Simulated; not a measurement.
Input and command of a plane-wave DFT calculation:

```yaml
crystal:
  lattice:
    - [3.8288137933, 0.0, 0.0]
    - [0.0, 3.8288137933, 0.0]
    - [0.0, 0.0, 3.8288137933]
  atoms:
    - { symbol: Sr, position: [0.0, 0.0, 0.0] }
    - { symbol: Fe, position: [0.5, 0.5, 0.5], spin: 2.9 }
    - { symbol: O, position: [0.0, 0.5, 0.5], spin: 0.17 }
    - { symbol: O, position: [0.5, 0.0, 0.5], spin: 0.17 }
    - { symbol: O, position: [0.5, 0.5, 0.0], spin: 0.17 }
basis:
  ecutwfc: 420
kpoints:
  mp_grid: { grid: [10, 10, 10] }
hamiltonian:
  xc: pbe
scf:
  occupations: { method: gaussian, width: 0.1 }
output:
  forces: true
  stress: true
  eigenvalues: true
  populations: true
  write_density: true
  write_potential: true
  elf: true
  volumetric_format: npy
magnetization:
  spin_polarized: true
relax:
  adjacent_minimum: "off"
  f_tol: 0.005
  max_steps: 80
  cell: { stress_tol: 0.05 }
```

```bash
dft run input.yaml --threads 1 --pin off --max-ram 2560MiB --backend cpu --events-out ev --progress --plain --runs-dir out
```

Processor: Arm Neoverse V2, 1 thread, on a host shared with other jobs.

Problem. Estimate time, memory and problem size.

Solution. About 67 s on 1 thread of Arm Neoverse V2 (shared host), peak memory 0.44 GiB. It solves 29 bands at 56 k points (the mesh reduced by the symmetry that the task leaves, which can be less than the crystal's) with about 1141 plane waves (on the last cell), in 52 SCF iterations over 6 ionic steps.
